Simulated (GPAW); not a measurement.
Runs of GPAW 26.7.0 on TiO2. The structure is tetragonal, space group P4_2/mnm (No. 136). Conventional cell: a = 4.600 Å, b = 4.600 Å, c = 2.959 Å, α = 90.00°, β = 90.00°, γ = 90.00°. Ti (site symmetry mmm) is surrounded by 6 O at 1.95 to 1.98 Å. Around O (site symmetry m2m) lie 3 Ti at 1.95 to 1.98 Å. The cell is a database's computed one.

| task | level | potentials or basis | U | cell | k mesh | cutoff (eV) | smearing | maxiter | optimizer | fmax | max steps | target pressure | gap on the mesh (eV) | pressure (GPa) |
| --- | --- | --- | --- | --- | --- | --- | --- | --- | --- | --- | --- | --- | --- | --- |
| single point | PBE+U | GPAW PAW data sets (gpaw-data 1.2.1), pw | Ti d U = 3 eV | as given | 5 × 5 × 7 | 650 | fermi-dirac 0.05 eV | 80 | - | - | - | - | 2.35 | (a) |
| relaxation of cell and atoms | PBEsol+D3 | PAW data sets generated in the run's folder for this functional, pw | - | relaxed to 5 GPa | 4 × 4 × 6 | 800 | fermi-dirac 0.05 eV | 150 | BFGS | 0.01 eV/Å | 40 | 5 GPa | 1.88 | 5.0 |
| single point | TB-mBJ | GPAW PAW data sets for LDA (gpaw-data 1.2.1), pw | - | as given | 4 × 4 × 6 | 800 | fermi-dirac 0.05 eV | 150 | - | - | - | - | 2.57 | - |
| eps q | PBE+U | GPAW PAW data sets (gpaw-data 1.2.1), pw | Ti d U = 3 eV | as given | 5 × 5 × 7 | 650 | fermi-dirac 0.001 eV | 150 | - | - | - | - | 2.35 | - |

Alike in all rows: no spin polarisation.

**Question.** Fill in the values left out.

**Answer.** (a) 5.6.

Caveats: the cutoff is short for stress and forces, so pressures can be off by a GPa or more (some runs); an odd mesh through Γ misses points on the zone boundary, where band edges often lie (some runs); the real-space grid changes only in steps as the cell moves (some runs); a model potential gives levels but no total energy (some runs); the PAW data sets were made with another functional, which shifts forces and pressure a little (some runs); response on these states lacks terms of the Hamiltonian (some runs).

Timing: 4 timed runs behind this (inputs of 6 atoms) took 83 s to 8.8 min of wall time each, on one thread of Arm Neoverse V1. For example: PBE+U single point, 83 s; TB-mBJ single point, 8.5 min; PBEsol+D3 cell relaxation, 8.8 min. The times give a sense of scale, and aren't a controlled comparison. The hosts were shared, so the times are rough.
